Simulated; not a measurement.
The cell is a 4-atom cell of CoAgO2 (R-3m) from a materials database; cell and atoms were relaxed with r2SCAN. Space group R-3m (No. 166), trigonal; conventional cell a = 2.860 Å, c = 18.423 Å, 10.87 Å³ an atom. Co is surrounded by 6 O at 1.91 Å; Ag is surrounded by 2 O at 2.12 Å; O is surrounded by 3 Co at 1.91 Å and 1 Ag at 2.12 Å.

```cif
data_structure
_symmetry_space_group_name_H-M 'P 1'
_symmetry_Int_Tables_number 1
_cell_length_a 6.3592
_cell_length_b 6.3592
_cell_length_c 6.3592
_cell_angle_alpha 25.988
_cell_angle_beta 25.988
_cell_angle_gamma 25.988
_cell_volume 43.49
loop_
_atom_site_label
_atom_site_type_symbol
_atom_site_fract_x
_atom_site_fract_y
_atom_site_fract_z
_atom_site_occupancy
Co1 Co 0.50000 0.50000 0.50000 1
Ag1 Ag 0.00000 0.00000 0.00000 1
O1 O 0.88519 0.88519 0.88519 1
O2 O 0.11481 0.11481 0.11481 1
```

3 runs of the program on this cell differ in the functional (and in the settings that go with it). Levels are in eV from each run's valence top; v1 is the last filled band, c1 the first empty one.

Run A, mean stress -10.2 GPa (compression positive):
```tsv
point	v4	v3	v2	v1	c1	c2
Γ	-2.42	-1.19	-1.19	-0.99	1.41	2.18
T	-1.88	-1.20	-1.20	-0.10	2.07	2.07
H₂	-1.81	-0.93	-0.31	-0.02	1.43	1.52
L	-1.16	-1.06	-0.63	-0.37	1.45	1.93
```

Run B, mean stress 0.0 GPa (compression positive):
```tsv
point	v4	v3	v2	v1	c1	c2
Γ	-2.05	-1.21	-1.21	-0.90	1.97	3.05
T	-1.55	-1.23	-1.23	-0.14	2.85	2.94
H₂	-1.54	-1.07	-0.43	-0.04	2.38	2.45
L	-1.07	-0.80	-0.75	-0.50	2.35	2.84
```

Run C, mean stress +5.8 GPa (compression positive):
```tsv
point	v4	v3	v2	v1	c1	c2
Γ	-2.32	-1.17	-1.17	-0.95	1.48	2.36
T	-1.80	-1.17	-1.17	-0.09	2.25	2.25
H₂	-1.75	-0.93	-0.32	-0.03	1.64	1.72
L	-1.11	-1.01	-0.64	-0.38	1.64	2.12
```

**Question.** Match the runs to LDA, PBE, r2SCAN.

**Answer.** A is LDA, B is r2SCAN, C is PBE. In order of the gap: LDA 0.17, PBE 0.37, r2SCAN 1.07 eV. The stress vanishes for r2SCAN, which relaxed the cell.

The values are computed, spin-unpolarised, and not measurements.

The runs are scalar-relativistic, without spin-orbit coupling.

Wall time of the runs with 4 atoms in the input: PBE band structure, 5.8 s; LDA single point, 6.3 s; r2SCAN single point, 11 s; PBE relaxation, 21 s; r2SCAN relaxation, 45 s. They ran on 2 threads of Arm Neoverse V2. Launch command: `dft run input.yaml --threads 2 --pin off --max-ram 2211MiB --backend cpu --events-out ev --progress --plain --runs-dir out`. This isn't a like-for-like benchmark. The hosts were shared with other jobs. The program was a development build.
